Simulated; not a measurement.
Crystal: NiS.

```
Ni S
1.0
     3.42500    0.00000    0.00000
    -1.71250    2.96614    0.00000
     0.00000    0.00000    5.34000
Ni S
2 2
Direct
  0.00000 0.00000 0.50000
  0.00000 0.00000 0.00000
  0.66667 0.33333 0.75000
  0.33333 0.66667 0.25000
```

Base run:

* Program: an electronic-structure code
* Functional: r2SCAN
* Potentials or basis: built-in PAW
* Cutoff: 500 eV (not typed: the program's choice for these potentials)
* k mesh: 9 × 9 × 5
* Occupations: fermi-dirac, width 0.05 eV
* Spin: collinear spin, ferromagnetic start
* Starting moments: [1.0, 1.0, 0.0, 0.0] μB

Its results: band gap on the k mesh 0.71 eV, indirect (least direct gap 0.94 eV); pressure 4.2 GPa; net moment 0.00 μB per cell.

**Question.** The run is repeated on the same cell with these changes: functional from r2SCAN to PBE; cutoff from 500 eV (not typed: the program's choice for these potentials) to 420 eV (not typed: the program's choice for these potentials). What comes out?

**Answer.** Band gap on the k mesh none (metal or under the smearing width); pressure -1.7 GPa; net moment 0.00 μB per cell.

r2SCAN gives the wider gap, since meta-GGAs in the generalised Kohn-Sham scheme recover part of the derivative discontinuity.

Caveats: the starting moments weren't kept; the magnetic or orbital state may not be the lowest (some runs); odd divisions of the mesh miss points on the zone boundary, where band edges often lie, so the gap on the mesh can be too wide (some runs); the PAW data sets come from PBE, with cores solved anew for the run's functional, which leaves a small shift of forces and pressure (some runs).

A k mesh can miss the band edges.

Cost: of two timed runs behind this (inputs of 4 atoms), the shorter needed 11 s of wall time and the longer 1.9 min, on 2 threads of Arm Neoverse V1. Launch command: `dft run input.yaml --threads 2 --pin off --max-ram 5120MiB --backend cpu --events-out ev --progress --plain --runs-dir out`. The hosts were shared with other jobs. The program was a development build.
